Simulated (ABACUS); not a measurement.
KNbO3:

```
CELL_PARAMETERS angstrom
4.02918 0.00000 0.00000
0.00000 4.02918 0.00000
0.00000 0.00000 4.02918
ATOMIC_POSITIONS crystal
Nb 0.50000 0.50000 0.50000
K 0.00000 0.00000 0.00000
O 0.50000 0.50000 0.00000
O 0.50000 0.00000 0.50000
O 0.00000 0.50000 0.50000
```

Measurements of this composition are mostly on another form, of space group No. 38.

```yaml
Program: ABACUS 3.10.1
Task: single point
Functional: PBE
Potentials_or_basis: PseudoDojo NC SR 0.4.1 PBE standard
Cutoff: 1361 eV
Density_cutoff: 5442 eV
Basis: DZP LCAO (the cutoffs set its grid)
k_mesh: 7 × 7 × 7
Occupations: fermi-dirac, width 0.05 eV
Spin: no spin polarisation
```

On this cell: pressure 0.7 GPa; largest force zero by symmetry; band gap on the k mesh 1.46 eV, indirect (least direct gap 2.13 eV).

The same run follows on a disturbed copy (atoms moved at random, drawn with an rms of 0.05 Å):

```
Nb K O
1.0
     4.02918    0.00000    0.00000
     0.00000    4.02918    0.00000
     0.00000    0.00000    4.02918
Nb K O
1 1 3
Direct
  0.49842 0.49171 0.51247
  0.00548 0.00732 0.99458
  0.50461 0.49923 0.00112
  0.48537 0.00003 0.50695
  0.99989 0.50186 0.50330
```

**Question.** What changes?

**Answer.** The energy moves by +3.0 meV/atom; pressure 1.0 GPa; largest force 0.361 eV/Å; band gap on the k mesh 1.51 eV, indirect (least direct gap 2.19 eV).

Forces on the atoms (eV/Å):
```
Nb   0.040 -0.030  0.049
K   -0.121 -0.178  0.213
O   -0.034  0.035 -0.034
O    0.277  0.180 -0.144
O   -0.162 -0.008 -0.083
```

Stress tensor (GPa, compression positive):
```
 0.72 -0.03 -0.11
-0.03  0.91 -0.07
-0.11 -0.07  1.23
```

Caveats: the atomic orbitals were generated for these runs and aren't a published set; an odd mesh through Γ misses points on the zone boundary, where band edges often lie; the basis of atomic orbitals isn't converged, which shifts pressures, moduli and gaps.

Of two timed runs behind this (PBE single point; inputs of 5 atoms), the shorter took 8.1 s of wall time and the longer 15 s, on 4 MPI ranks of Intel Xeon 6975P-C (Granite Rapids). Launch command: `OMP_NUM_THREADS=1 mpirun -np 4 abacus > log`. The hosts were shared with other jobs.
